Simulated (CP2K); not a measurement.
# LuN (Fm-3m) in CP2K: notebook

One crystal, LuN, is run at these levels: LDA; tasks: single point, equation of state.

Everything below comes from runs of CP2K 2026.2. Logs are shortened: lines on timing, memory, paths and dates and some standing lists are left out, and cuts for length are marked.

### 1 The crystal as given

It takes space group Fm-3m (No. 225, cubic). Conventional cell: a = 4.766 Å, b = 4.766 Å, c = 4.766 Å, α = 90.00°, β = 90.00°, γ = 90.00°. Around Lu (site symmetry m-3m) lie 6 N at 2.38 Å. N (site symmetry m-3m) is surrounded by 6 Lu at 2.38 Å.

### 2 Single point, LDA, 13.53 Å³/atom

lun_eos.inp

```
&GLOBAL
  PROJECT lun_eos
  RUN_TYPE ENERGY_FORCE
  PRINT_LEVEL LOW
&END GLOBAL
&FORCE_EVAL
  METHOD QS
  STRESS_TENSOR ANALYTICAL
  &DFT
    BASIS_SET_FILE_NAME BASIS_MOLOPT_UCL
    BASIS_SET_FILE_NAME BASIS_MOLOPT_UZH
    POTENTIAL_FILE_NAME GTH_POTENTIALS
    &MGRID
      CUTOFF 450
      REL_CUTOFF 60
      NGRIDS 4
    &END MGRID
    &QS
      METHOD GPW
      EPS_DEFAULT 1.0E-9
    &END QS
    &KPOINTS
      SCHEME MONKHORST-PACK 10 10 10
      GAMMA_CENTERED T
      SYMMETRY T
      SYMMETRY_BACKEND SPGLIB
    &END KPOINTS
    &SCF
      SCF_GUESS ATOMIC
      EPS_SCF 1.0E-6
      MAX_SCF 100
      ADDED_MOS 10
      CHOLESKY OFF
      EPS_EIGVAL 1.0E-7
      &DIAGONALIZATION ON
        ALGORITHM STANDARD
      &END DIAGONALIZATION
      &MIXING ON
        METHOD BROYDEN_MIXING
        ALPHA 0.4
        BETA 1.5
        NBUFFER 8
      &END MIXING
      &SMEAR ON
        METHOD FERMI_DIRAC
        ELECTRONIC_TEMPERATURE [K] 580.226
      &END SMEAR
    &END SCF
    &XC
      &XC_FUNCTIONAL
        &LDA_X
        &END LDA_X
        &LDA_C_PW
        &END LDA_C_PW
      &END XC_FUNCTIONAL
    &END XC
    &PRINT
      &KPOINTS ON
      &END KPOINTS
      &MULLIKEN ON
      &END MULLIKEN
      &MO ON
        ENERGIES T
        OCCUPATION_NUMBERS T
        &EACH
          QS_SCF 0
        &END EACH
        ADD_LAST NUMERIC
      &END MO
    &END PRINT
  &END DFT
  &SUBSYS
    &CELL
      A 3.3700709191 0.0000000000 0.0000000000
      B 1.6850354596 2.9185670285 0.0000000000
      C 1.6850354596 0.9728556762 2.7516513830
      PERIODIC XYZ
    &END CELL
    &COORD
      SCALED
      Lu  0.0000000000 0.0000000000 0.0000000000
      N   0.5000000000 0.5000000000 0.5000000000
    &END COORD
    &KIND Lu
      BASIS_SET DZVP-MOLOPT-SR-GTH-q25
      POTENTIAL GTH-PADE-q25
    &END KIND
    &KIND N
      BASIS_SET DZVP-MOLOPT-PBE-GTH-q5
      POTENTIAL GTH-PADE-q5
    &END KIND
    &PRINT
      &ATOMIC_COORDINATES ON
      &END ATOMIC_COORDINATES
      &CELL ON
      &END CELL
    &END PRINT
  &END SUBSYS
  &PRINT
    &FORCES ON
    &END FORCES
    &STRESS_TENSOR ON
    &END STRESS_TENSOR
  &END PRINT
&END FORCE_EVAL
```

Potentials or basis: GTH_POTENTIALS Lu GTH-PADE-q25, N GTH-PADE-q5; DZVP-MOLOPT-SR-GTH, DZVP-MOLOPT-PBE-GTH basis.

Command:

```
> OMP_NUM_THREADS=4 cp2k.psmp -i lun_eos.inp -o lun_eos.out
```

lun_eos.out:

```text

 CP2K| version string:                                       CP2K version 2026.2
 CP2K| Input file name                                               lun_eos.inp

 GLOBAL| Force Environment number                                              1
 GLOBAL| Basis set file name                                    BASIS_MOLOPT_UCL
 GLOBAL| Potential file name                                      GTH_POTENTIALS
 GLOBAL| MM Potential file name                                     MM_POTENTIAL
 GLOBAL| Coordinate file name                                      __STD_INPUT__
 GLOBAL| Method name                                                        CP2K
 GLOBAL| Project name                                                    lun_eos
 GLOBAL| Run type                                                   ENERGY_FORCE
 GLOBAL| FFT library                                                       FFTW3
 GLOBAL| Diagonalization library                                       ScaLAPACK
 GLOBAL| Cholesky decomposition library                                ScaLAPACK
 GLOBAL| DGEMM library                                                      BLAS
 GLOBAL| Direct generalized diagonalization requested                          F
 GLOBAL| Matrix multiplication library                                 ScaLAPACK
 GLOBAL| Global print level                                                  LOW
 GLOBAL| Total number of message passing processes                             1
 GLOBAL| Number of threads for this process                                    4
 GLOBAL| CPU model name                                                  UNKNOWN

 CELL| Volume [angstrom^3]:                                            27.064632
 CELL| Vector a [angstrom]:       3.370     0.000     0.000   |a| =     3.370071
 CELL| Vector b [angstrom]:       1.685     2.919     0.000   |b| =     3.370071
 CELL| Vector c [angstrom]:       1.685     0.973     2.752   |c| =     3.370071
 CELL| Angle (b,c), alpha [degree]:                                    60.000000
 CELL| Angle (a,c), beta  [degree]:                                    60.000000
 CELL| Angle (a,b), gamma [degree]:                                    60.000000
 CELL| Numerically orthorhombic:                                              NO
 CELL| Periodicity                                                           XYZ

 CELL_REF| Volume [angstrom^3]:                                        27.064632
 CELL_REF| Vector a [angstrom     3.370     0.000     0.000   |a| =     3.370071
 CELL_REF| Vector b [angstrom     1.685     2.919     0.000   |b| =     3.370071
 CELL_REF| Vector c [angstrom     1.685     0.973     2.752   |c| =     3.370071
 CELL_REF| Angle (b,c), alpha [degree]:                                60.000000
 CELL_REF| Angle (a,c), beta  [degree]:                                60.000000
 CELL_REF| Angle (a,b), gamma [degree]:                                60.000000
 CELL_REF| Numerically orthorhombic:                                          NO
 CELL_REF| Periodicity                                                       XYZ

[... 9 lines left out ...]

  Total number of            - Atomic kinds:                                   2
                             - Atoms:                                          2
                             - Shell sets:                                     2
[... 110 lines left out ...]
     3 Broy./Diag. 0.40E+00   13.2     0.12827834      -272.6853425146 -2.40E-01
     4 Broy./Diag. 0.40E+00   13.5     0.02546737      -272.6768137439  8.53E-03
     5 Broy./Diag. 0.40E+00   13.3     0.02017141      -272.5555178894  1.21E-01
     6 Broy./Diag. 0.40E+00   13.6     0.00071554      -272.5784479264 -2.29E-02
     7 Broy./Diag. 0.40E+00   13.4     0.00075130      -272.5888532792 -1.04E-02
     8 Broy./Diag. 0.40E+00   13.5     0.00094004      -272.5887863989  6.69E-05
     9 Broy./Diag. 0.40E+00   13.2     0.00022001      -272.5852251022  3.56E-03
    10 Broy./Diag. 0.40E+00   13.3     0.00005324      -272.5862884897 -1.06E-03
    11 Broy./Diag. 0.40E+00   13.3     0.00000799      -272.5866846531 -3.96E-04
    12 Broy./Diag. 0.40E+00   13.6     0.00000355      -272.5867232447 -3.86E-05
    13 Broy./Diag. 0.40E+00   13.4     0.00000046      -272.5867235035 -2.59E-07

  *** SCF run converged in    13 steps ***

  Electronic density on regular grids:        -29.9999958789        0.0000041211
  Core density on regular grids:               29.9999999878       -0.0000000122
  Total charge density on r-space grids:        0.0000041088
  Total charge density g-space grids:           0.0000041088

  Overlap energy of the core charge distribution:               0.00000000000080
  Self energy of the core charge distribution:               -379.13451070131350
  Core Hamiltonian energy:                                    106.15102372671488
  Hartree energy:                                              25.76829312365998
  Exchange-correlation energy:                                -25.37150784518022
  Electronic entropic energy:                                  -0.00002180734261
  Fermi energy:                                                 0.35004242211822

  Total energy:                                              -272.58672350346552
  Total energy (extrapolated to T->0):                       -272.58671259979423

 MO| EIGENVALUES AND OCCUPATION NUMBERS FOR K POINT 1
 MO|
 MO|  Index      Eigenvalue [a.u.]        Eigenvalue [eV]             Occupation
 MO|      1              -1.651564             -44.941330               2.000000
 MO|      2              -0.599106             -16.302512               2.000000
 MO|      3              -0.574097             -15.621963               2.000000
 MO|      4              -0.574097             -15.621963               2.000000
 MO|      5              -0.085292              -2.320901               2.000000
 MO|      6               0.170440               4.637918               2.000000
[... 426 lines left out ...]
 MO|     24               0.990570              26.954779               0.000000
 MO|     25               1.146299              31.192373               0.000000
 MO| Sum:                                                              30.000000
 MO| E(Fermi):            0.350042 a.u.          9.525139 eV

 [... the levels of further k-points ...]

 !-----------------------------------------------------------------------------!
                     Mulliken Population Analysis

 #  Atom  Element  Kind  Atomic population                           Net charge
       1     Lu       1         24.614340                              0.385660
       2     N        2          5.385660                             -0.385660
 # Total charge                             30.000000                  0.000000

 !-----------------------------------------------------------------------------!

 ENERGY| Total FORCE_EVAL ( QS ) energy [hartree]           -272.586725812973270

 FORCES| Atomic forces [hartree/bohr]
 FORCES|   Atom     x               y               z               |f|
 FORCES|      1  1.79203610E-14 -6.87750738E-14  7.54252379E-15   7.14705519E-14
 FORCES|      2 -7.96552111E-16  4.52657097E-15 -5.47969355E-16   4.62867265E-15
 FORCES| Sum     1.71238089E-14 -6.42485029E-14  6.99455443E-15
 FORCES| Total atomic force                                       6.68581988E-14

 STRESS| Analytical stress tensor [bar]
 STRESS|                        x                   y                   z
 STRESS|      x       -1.31600651302E+05   6.80361999303E+00   4.81357162423E+00
 STRESS|      y        6.80361999303E+00  -1.31608521774E+05   2.76330917801E+00
 STRESS|      z        4.81357162423E+00   2.76330917801E+00  -1.31610311614E+05
 STRESS| 1/3 Trace                                            -1.31606494897E+05
 STRESS| Determinant                                          -2.27945994581E+15

 STRESS| Eigenvectors and eigenvalues of the analytical stress tensor [bar]
 STRESS|                        1                   2                   3
 STRESS| Eigenvalues  -1.31612447019E+05  -1.31612290173E+05  -1.31594747499E+05
 STRESS|      x          -0.518422688215     -0.255684411875      0.816004532994
 STRESS|      y           0.852629625570     -0.227397667549      0.470439180334
 STRESS|      z           0.065273562365      0.939635983941      0.335892214466
```

Run time: 3.5 min. Hardware: 4 threads of Arm Neoverse N1, shared host; peak memory 0.42 GiB.

What came out:

* Free energy: -7417.4620 eV
* Pressure: -13.2 GPa
* Band gap on the k mesh: none (metal or under the smearing width)
* Mulliken charges: Lu +0.39; N -0.39 e

Caveat: Mulliken charges move with the basis; the basis of atomic orbitals isn't converged, which shifts pressures, moduli and gaps.

### 3 Single point, LDA, 13.26 Å³/atom (volume scaled by 0.98)

lun_eos.inp: that of step 2 with these lines changed.

```diff
@@ -12,2 +12,3 @@
     POTENTIAL_FILE_NAME GTH_POTENTIALS
+    WFN_RESTART_FILE_NAME previous-RESTART.kp
     &MGRID
@@ -28,3 +29,3 @@
     &SCF
-      SCF_GUESS ATOMIC
+      SCF_GUESS RESTART
       EPS_SCF 1.0E-6
@@ -73,5 +74,5 @@
     &CELL
-      A 3.3700709191 0.0000000000 0.0000000000
-      B 1.6850354596 2.9185670285 0.0000000000
-      C 1.6850354596 0.9728556762 2.7516513830
+      A 3.3474523120 0.0000000000 0.0000000000
+      B 1.6737261560 2.8989787401 0.0000000000
+      C 1.6737261560 0.9663262467 2.7331833676
       PERIODIC XYZ
```

Potentials or basis: GTH_POTENTIALS Lu GTH-PADE-q25, N GTH-PADE-q5; DZVP-MOLOPT-SR-GTH, DZVP-MOLOPT-PBE-GTH basis.

Command:

```
> OMP_NUM_THREADS=4 cp2k.psmp -i lun_eos.inp -o lun_eos.out
```

It took 3.6 min on 4 threads of Arm Neoverse N1, shared host; peak memory 0.41 GiB.

Results (log left out):

```yaml
Free_energy: -7417.5015 eV
Pressure: -10.1 GPa
Band_gap_on_the_k_mesh: none (metal or under the smearing width)
Mulliken_charges: Lu +0.36; N -0.36 e
```

Caveat: Mulliken charges move with the basis; the basis of atomic orbitals isn't converged, which shifts pressures, moduli and gaps.

### 4 Single point, LDA, 13.80 Å³/atom (volume scaled by 1.02)

lun_eos.inp: that of step 3 with these lines changed.

```diff
@@ -74,5 +74,5 @@
     &CELL
-      A 3.3474523120 0.0000000000 0.0000000000
-      B 1.6737261560 2.8989787401 0.0000000000
-      C 1.6737261560 0.9663262467 2.7331833676
+      A 3.3923899200 0.0000000000 0.0000000000
+      B 1.6961949600 2.9378958503 0.0000000000
+      C 1.6961949600 0.9792986168 2.7698747709
       PERIODIC XYZ
```

Command:

```
> OMP_NUM_THREADS=4 cp2k.psmp -i lun_eos.inp -o lun_eos.out
```

Wall time 3.8 min (4 threads of Arm Neoverse N1, shared host); peak memory 0.41 GiB.

The run converged. Its results:

| Item | Value |
| --- | --- |
| Free energy | -7417.4128 eV |
| Pressure | -15.9 GPa |
| Band gap on the k mesh | none (metal or under the smearing width) |
| Mulliken charges | Lu +0.41; N -0.41 e |

Caveat: Mulliken charges move with the basis; the basis of atomic orbitals isn't converged, which shifts pressures, moduli and gaps.

### 5 Single point, LDA, 12.99 Å³/atom (volume scaled by 0.96)

lun_eos.inp: that of step 4 with these lines changed.

```diff
@@ -74,5 +74,5 @@
     &CELL
-      A 3.3923899200 0.0000000000 0.0000000000
-      B 1.6961949600 2.9378958503 0.0000000000
-      C 1.6961949600 0.9792986168 2.7698747709
+      A 3.3245238368 0.0000000000 0.0000000000
+      B 1.6622619185 2.8791220982 0.0000000000
+      C 1.6622619185 0.9597073661 2.7144623460
       PERIODIC XYZ
```

Command:

```
> OMP_NUM_THREADS=4 cp2k.psmp -i lun_eos.inp -o lun_eos.out
```

Wall time 3.9 min (4 threads of Arm Neoverse N1, shared host); peak memory 0.43 GiB.

It converged, with:

```
Free energy            : -7417.5300 eV
Pressure               : -6.7 GPa
Band gap on the k mesh : none (metal or under the smearing width)
Mulliken charges       : Lu +0.33; N -0.33 e
```

Caveat: Mulliken charges move with the basis; the basis of atomic orbitals isn't converged, which shifts pressures, moduli and gaps.

### 6 Single point, LDA, 14.07 Å³/atom (volume scaled by 1.04)

lun_eos.inp: that of step 5 with these lines changed.

```diff
@@ -74,5 +74,5 @@
     &CELL
-      A 3.3245238368 0.0000000000 0.0000000000
-      B 1.6622619185 2.8791220982 0.0000000000
-      C 1.6622619185 0.9597073661 2.7144623460
+      A 3.4144190432 0.0000000000 0.0000000000
+      B 1.7072095217 2.9569736306 0.0000000000
+      C 1.7072095217 0.9856578769 2.7878614747
       PERIODIC XYZ
```

Potentials or basis: GTH_POTENTIALS Lu GTH-PADE-q25, N GTH-PADE-q5; DZVP-MOLOPT-SR-GTH, DZVP-MOLOPT-PBE-GTH basis.

Command:

```
> OMP_NUM_THREADS=4 cp2k.psmp -i lun_eos.inp -o lun_eos.out
```

Wall time 3.8 min (4 threads of Arm Neoverse N1, shared host); peak memory 0.41 GiB.

The run converged. Its results:

| Item | Value |
| --- | --- |
| Free energy | -7417.3548 eV |
| Pressure | -18.4 GPa |
| Band gap on the k mesh | none (metal or under the smearing width) |
| Mulliken charges | Lu +0.43; N -0.43 e |

Caveat: Mulliken charges move with the basis; the basis of atomic orbitals isn't converged, which shifts pressures, moduli and gaps.

### 7 Single point, LDA, 12.72 Å³/atom (volume scaled by 0.94)

lun_eos.inp: that of step 6 with these lines changed.

```diff
@@ -74,5 +74,5 @@
     &CELL
-      A 3.4144190432 0.0000000000 0.0000000000
-      B 1.7072095217 2.9569736306 0.0000000000
-      C 1.7072095217 0.9856578769 2.7878614747
+      A 3.3012746577 0.0000000000 0.0000000000
+      B 1.6506373289 2.8589877185 0.0000000000
+      C 1.6506373289 0.9529959062 2.6954794708
       PERIODIC XYZ
```

Command:

```
> OMP_NUM_THREADS=4 cp2k.psmp -i lun_eos.inp -o lun_eos.out
```

It took 4.2 min on 4 threads of Arm Neoverse N1, shared host; peak memory 0.43 GiB.

Results (log left out):

```
Free energy            : -7417.5465 eV
Pressure               : -2.9 GPa
Band gap on the k mesh : none (metal or under the smearing width)
Mulliken charges       : Lu +0.30; N -0.30 e
```

Caveat: Mulliken charges move with the basis; the basis of atomic orbitals isn't converged, which shifts pressures, moduli and gaps.

### 8 Single point, LDA, 14.34 Å³/atom (volume scaled by 1.06)

lun_eos.inp: that of step 7 with these lines changed.

```diff
@@ -74,5 +74,5 @@
     &CELL
-      A 3.3012746577 0.0000000000 0.0000000000
-      B 1.6506373289 2.8589877185 0.0000000000
-      C 1.6506373289 0.9529959062 2.6954794708
+      A 3.4361675216 0.0000000000 0.0000000000
+      B 1.7180837608 2.9758083654 0.0000000000
+      C 1.7180837608 0.9919361218 2.8056190329
       PERIODIC XYZ
```

Command:

```
> OMP_NUM_THREADS=4 cp2k.psmp -i lun_eos.inp -o lun_eos.out
```

Wall time 3.3 min (4 threads of Arm Neoverse N1, shared host); peak memory 0.42 GiB.

Results (log left out):

```yaml
Free_energy: -7417.2890 eV
Pressure: -20.5 GPa
Band_gap_on_the_k_mesh: none (metal or under the smearing width)
Mulliken_charges: Lu +0.45; N -0.45 e
```

Caveat: Mulliken charges move with the basis; the basis of atomic orbitals isn't converged, which shifts pressures, moduli and gaps.

### 9 Equation of state, LDA

Potentials or basis: GTH_POTENTIALS Lu GTH-PADE-q25, N GTH-PADE-q5; DZVP-MOLOPT-SR-GTH, DZVP-MOLOPT-PBE-GTH basis.

No new run: the results of the series are fitted here.

Results:

* Equilibrium volume: 12.53 Å³/atom (rough: see the caveat)
* Bulk modulus: 200 GPa (rough)

Energy against volume, from the lowest point:
| volume (Å³/atom) | energy (meV/atom) |
| --- | --- |
| 12.720 | 0.00 |
| 12.991 | 8.24 |
| 13.262 | 22.51 |
| 13.532 | 42.22 |
| 13.803 | 66.84 |
| 14.074 | 95.83 |
| 14.344 | 128.75 |

Caveat: the minimum lies near or beyond the end of the volumes run; the basis of atomic orbitals isn't converged, which shifts pressures, moduli and gaps. Spin-orbit coupling is left out, which matters for the levels of Lu.
